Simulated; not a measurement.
# TiH: how the settings move a single-point run

Aim: see which settings change the result for TiH, by how much, and at what cost.

Method: reference: DFT, LDA, all-electron PAW with datasets made for the crystal, scalar-relativistic.

2 further runs of the same task are left out: 2 that didn't finish. Runs told in other sessions of the task aren't counted.

## 1. The starting structure

It takes space group P4_2/mmc (No. 131, tetragonal). Conventional cell: a = 2.947 Å, b = 2.947 Å, c = 4.568 Å, α = 90.00°, β = 90.00°, γ = 90.00°. Ti (site symmetry mmm) is surrounded by 4 H at 1.86 Å. H (site symmetry -4m2) has 4 Ti at 1.86 Å in its first shell of neighbours.

Coordinates:

```xyz
4
Lattice="2.9475 0.0000 0.0000 0.0000 2.9475 0.0000 0.0000 0.0000 4.5681" Properties=species:S:1:pos:R:3 pbc="T T T"
Ti    1.4737    0.0000    2.2841
Ti    0.0000    1.4737    0.0000
H     0.0000    0.0000    1.1420
H     0.0000    0.0000    3.4261
```

## 2. The reference run

Input file input.yaml:

```yaml
crystal:
  lattice:
    - [2.9474928546, 0.0, 0.0]
    - [0.0, 2.9474928546, 0.0]
    - [0.0, 0.0, 4.56814048]
  atoms:
    - { symbol: Ti, position: [0.5, 0.0, 0.5] }
    - { symbol: Ti, position: [0.0, 0.5, 0.0] }
    - { symbol: H, position: [0.0, 0.0, 0.25] }
    - { symbol: H, position: [0.0, 0.0, 0.75] }
kpoints:
  mp_grid: { grid: [8, 8, 5] }
scf:
  occupations: { method: fermi_dirac, width: 0.05 }
hamiltonian:
  xc: lda
  pseudopotentials: { kind: all_electron, datasets: crystal }
output:
  forces: true
  stress: true
  eigenvalues: true
  efg: { contact_densities: true }
```

Started as:

```sh
$ dft run input.yaml --threads 1 --pin off --max-ram 3072MiB --backend cpu --events-out ev --progress --plain --runs-dir out
```

## 3. Changing settings: occupations.width 0.005

input.yaml: that of step 2 with these lines changed.

```diff
@@ -13,3 +13,3 @@
 scf:
-  occupations: { method: fermi_dirac, width: 0.05 }
+  occupations: { method: fermi_dirac, width: 0.005 }
 hamiltonian:
```

## 4. Variant: occupations.method tetrahedron, xc rpbe, accuracy medium, width left out

input.yaml: that of step 2 with these lines changed.

```diff
@@ -13,5 +13,5 @@
 scf:
-  occupations: { method: fermi_dirac, width: 0.05 }
+  occupations: { method: tetrahedron }
 hamiltonian:
-  xc: lda
+  xc: rpbe
   pseudopotentials: { kind: all_electron, datasets: crystal }
@@ -22 +22,2 @@
   efg: { contact_densities: true }
+accuracy: medium
```

What does the calculation give? Wanted: for each run, ending; energy change; pressure; gap; force.

The runs gave:

| run | ending | energy change | pressure (GPa) | gap (eV) | force (eV/Å) | cycles | time |
| --- | --- | --- | --- | --- | --- | --- | --- |
| reference | converged | 0 | -6.7 | 0.00 | 0.00 | 9 | 3.4 s |
| 1: occupations.width 0.005 | converged | 0.0 meV/atom (σ→0) | -6.7 | 0.00 | 0.00 | 8 | 3.6 s |
| 2: occupations.method tetrahedron, xc rpbe, accuracy medium, width left out | converged | not comparable | 4.0 | 0.00 | 0.00 | 9 | 2.6 s |

Residual by cycle in the longest SCF loop of each run; runs are numbered as in the table. The quantity is the density residual dr2, in eV.

| cycle | reference | run 1 | run 2 |
| --- | --- | --- | --- |
| 1 | 3.53 | 3.54 | 3.88 |
| 2 | 0.673 | 0.308 | 0.792 |
| 3 | 0.0293 | 0.0429 | 0.034 |
| 4 | 0.00891 | 0.00561 | 0.00787 |
| 5 | 0.00106 | 3.4e-4 | 3.9e-4 |
| 6 | 2.2e-5 | 8.7e-6 | 4.1e-5 |
| 7 | 8.5e-7 | 2.5e-7 | 1.3e-6 |
| 8 | 2.4e-7 | 1.1e-8 | 2.6e-7 |
| 9 | 2.5e-8 | - | 7.6e-9 |

«occupations.width 0.005» leaves the energy as it was. The pressure spans -6.7 to 4.0 GPa over the reference and the converged variants. The reference has no spin polarisation; with Ti present, a magnetic state may lie lower.

Run times: 3 timed runs behind this (inputs of 4 atoms) needed 2.6 to 3.6 s of wall time each, on one thread of AMD EPYC 9R45 (Zen 5). The hosts were shared, and the program was a development build.
